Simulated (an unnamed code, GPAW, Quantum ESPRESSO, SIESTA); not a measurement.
**One calculation of MgBr2, 4 ways**

```xyz
3
Lattice="3.8100 0.0000 0.0000 -1.9050 3.2996 0.0000 0.0000 0.0000 6.2600" Properties=species:S:1:pos:R:3 pbc="T T T"
Br    1.9050    1.0999    4.6950
Br    0.0000    2.1997    1.5650
Mg    0.0000    0.0000    0.0000
```

Alike in all runs: task band structure; functional PBEsol; k mesh 8 × 8 × 5; occupations fermi-dirac, width 0.05 eV; no spin polarisation; no spin-orbit coupling. Pressure is positive in compression and, in plane waves, holds the error of the finite cutoff. Gaps are the smaller of the mesh's and the band path's.

```csv
program and potentials,plane-wave cutoff (eV),notes,band gap (eV),pressure (GPa),largest force (eV/Å)
"GPAW, PAW data sets generated for this functional",800,-,?,?,?
"SIESTA, files PseudoDojo sr-pbesol-0.4.1-standard, DZP (energy shift 0.003 Ry; two zetas on semicore shells)",-,atomic basis,4.32,0.26,0.099
"Quantum ESPRESSO, GBRV 1.5 PBEsol",612,-,4.12,-0.98,0.401
"unnamed code, all-electron LAPW, scalar-relativistic",-,-,4.12,-0.94,0.402
```

**Question.** Estimate from the other rows what the run with GPAW, PAW data sets generated for this functional gave.

**Answer.** Band gap 4.13 eV; pressure -0.90 GPa; largest force 0.398 eV/Å. The other rows, which needn't bracket it: band gap 4.12 to 4.32; pressure -0.98 to 0.26; largest force 0.099 to 0.402.

Timing (inputs of 3 atoms): PBEsol band structure in the unnamed code, 6.2 s on 2 threads. The hosts were shared with other jobs. The unnamed code was a development build. Quantum ESPRESSO was version 7.5.
